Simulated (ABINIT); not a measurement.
Crystal: TiSe2.

```
Se Ti
1.0
     3.53600    0.00000    0.00000
    -1.76800    3.06227    0.00000
     0.00000    0.00000    6.00400
Se Ti
2 1
Cartesian
  1.7680 1.0208 4.4718
  0.0000 2.0415 1.5322
  0.0000 0.0000 0.0000
```

Base run:

* Program: ABINIT 10.8.3 (patched build)
* Functional: BP86
* Potentials or basis: JTH PAW PBE v2.0
* Cutoff: 408 eV
* k mesh: 9 × 9 × 5
* Occupations: fermi-dirac, width 0.05 eV
* Spin: no spin polarisation

Its results: band gap on the k mesh none (metal or under the smearing width); pressure 2.0 GPa; largest force 0.069 eV/Å.

Q: After a change of settings the same cell gave: band gap on the k mesh none (metal or under the smearing width); pressure 1.5 GPa; largest force 0.084 eV/Å. Which change was it?
A. functional from BP86 to PBE
B. functional from BP86 to PBEsol; k mesh from 9 × 9 × 5 to 7 × 7 × 4
C. functional from BP86 to AM05
D. functional from BP86 to WC

A: A.

Caveats: the PAW data sets were made with another functional, which shifts forces and pressure a little (some runs); this functional lacks dispersion, which binds the layers, so the pressure and a relaxed spacing across them are unreliable (some runs).

Run times: 10 timed runs behind this (inputs of 3 atoms) took 9.5 to 90 s of wall time each (median 68 s), on one thread of Arm Neoverse V1. For example: PBE single point (3 runs), 9.5 to 66 s each; PBE band structure, 63 s; BP86 band structure, 73 s; AM05 band structure, 90 s. This isn't a like-for-like benchmark. The hosts were shared with other jobs, which can slow a run.
